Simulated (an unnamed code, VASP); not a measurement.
# Two plane-wave programs on MnH2O2 (Pyrochroite)

```
Mn O H
1.0
     3.25000    0.00000    0.00000
    -1.62500    2.81458    0.00000
     0.00000    0.00000    4.48000
Mn O H
1 2 2
Direct
  0.99706 0.98928 0.99810
  0.67188 0.34372 0.78461
  0.34697 0.68300 0.20710
  0.65635 0.33519 0.54890
  0.33304 0.66678 0.44588
```

Change from the starting cell: atoms moved at random, drawn with an rms of 0.05 Å.

Alike in both runs: task single point; functional PBE; k mesh 9 × 9 × 6; occupations fermi-dirac, width 0.05 eV; collinear spin, ferromagnetic start.

```csv
,VASP,unnamed code
version,VASP 6.6.1,unnamed code
potentials or method,"VASP PAW PBE potentials, release 64 (Mn_pv, O, H)",unnamed-code PAW
plane-wave cutoff (eV),520,420
valence electrons in the cell,27,29
```

|  | VASP | unnamed code | unnamed code less VASP |
| --- | --- | --- | --- |
| gap on the k mesh at the Fermi level (eV) | none | none | - |
| pressure (GPa) | 8.6 | 8.4 | -0.25 |
| largest component of the traceless stress (GPa) | 17.19 | 17.56 | +0.373 |
| rms of the force components (eV/Å) | 1.892 | 1.917 | +0.0247 |
| net moment per atom (μB) | 1.00 | 1.00 | 0.000 |
| size of the moment on the site where the two differ most (μB) | 4.45 | 4.00 | -0.446 |

Site moments also hang on the region over which each program counts them. Atom by atom the forces differ by 0.032 eV/Å (rms over components). A gap of «none» marks a metal or a gap that the smearing closes. The two sets of potentials don't hold the same shells in valence.

Caveats: a cell with one magnetic atom can't hold antiferromagnetic order, which such compounds often take; semilocal functionals often make such compounds metallic where correlation or magnetic order opens a gap, which also shifts bond lengths; the pressure holds a Pulay correction of +0.7 GPa for the finite cutoff (unnamed code).

Cost of the runs:

|  | VASP | unnamed code |
| --- | --- | --- |
| wall time | not given | 35 s |
| run on | 1 core | 2 threads |
| processor | AMD EPYC 9R45 (Zen 5) | Intel Xeon at 2.7 GHz |
| launch command | `mpirun -np 1 vasp_std > vasp.out` | `dft run input.yaml --threads 2 --pin off --max-ram 5120MiB --backend cpu --events-out ev --progress --plain --runs-dir out` |

Each run was timed once on a host shared with other jobs, which can slow it. A time includes anything else that the run computed. The unnamed code was a development build.
